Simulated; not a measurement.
**Ti: stiffness from a series of strains**

```xyz
2
Lattice="2.9500 0.0000 0.0000 -1.4750 2.5548 0.0000 0.0000 0.0000 4.6860" Properties=species:S:1:pos:R:3 pbc="T T T"
Ti    0.0000    1.7032    1.1715
Ti    1.4750    0.8516    3.5145
```

Atom numbers follow the list: Ti1, Ti2.

The cell is COD entry 9008517, as deposited and not checked against the literature; nothing was relaxed.

Method: DFT, PBE, all-electron LAPW, scalar-relativistic.

The runs use a Γ-centred 13×13×7 k mesh, Fermi–Dirac smearing of 0.08 eV, basis error target 0.5 meV/atom, no spin polarisation.

The strain is applied along the Cartesian axes of the cell as listed (the other components stay zero). Fractional coordinates are held (clamped ions).

σ is the change of stress from the unstrained cell, whose pressure is -1.58 GPa (positive in compression); in σ tension is positive, so slopes are stress–strain coefficients at that pressure. In a metal the k mesh adds noise.

Only quantities that a quadratic follows smoothly over the whole series are listed; rougher ones are left out.

```tsv
εzz	σzz (GPa)	σxx (GPa)
-0.0300	-5.85	-2.31
-0.0100	-1.86	-0.73
0.0000	0.00	0.00
0.0100	1.76	0.69
0.0200	3.41	1.34
0.0300	4.97	1.96
```

Question: Fit the series and read off the stiffness at zero strain.

Answer: Least-squares fits y = p0 + p1 x + p2 x² to the rows give σzz (GPa): p1 = 180, p2 = -490; σxx (GPa): p1 = 71.1, p2 = -190. So C33 = 180 GPa and C13 = 71 GPa, for these axes.

Question: One run, at εzz = -0.0200, is withheld. Predict its row.

Answer: The fits give -3.80, -1.50; the run gave -3.81, -1.49.

Cost: 7 timed runs behind this (inputs of 2 atoms) took 12 to 16 s of wall time each (median 15 s), on one thread of Intel Xeon Platinum 8259CL (Skylake/Cascade Lake), where recorded. Launch command of the longest: `dft run input.yaml --threads 1 --pin off --max-ram 3072MiB --backend cpu --events-out ev --progress --plain --runs-dir out`. Some hosts were shared with other jobs. The program was a development build.
